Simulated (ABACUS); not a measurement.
Crystal: ZnS.

```
Zn S
1.0
     0.00000    2.70200    2.70200
     2.70200    0.00000    2.70200
     2.70200    2.70200    0.00000
Zn S
1 1
Direct
  0.25000 0.25000 0.25000
  0.00000 0.00000 0.00000
```

Base run:

```yaml
Program: ABACUS 3.10.1
Functional: PW91
Potentials_or_basis: PseudoDojo NC SR 0.5 PBE standard
Cutoff: 1143 eV
Density_cutoff: 4572 eV
Basis: plane waves
k_mesh: 7 × 7 × 7
Occupations: fermi-dirac, width 0.05 eV
Spin: no spin polarisation
```

Its results: band gap on the k mesh 2.07 eV, direct.

The run is repeated on the same cell with these changes: functional from PW91 to B86bPBE; potentials or basis from PseudoDojo NC SR 0.5 PBE standard to PseudoDojo NC SR 0.4.1 PBE standard. What comes out?

Band gap on the k mesh 2.12 eV, direct.

Of two timed runs behind this (inputs of 2 atoms), the shorter took 7.4 s of wall time and the longer 11 s, on 4 MPI ranks of Intel Xeon Platinum 8488C (Sapphire Rapids). The hosts were shared with other jobs.
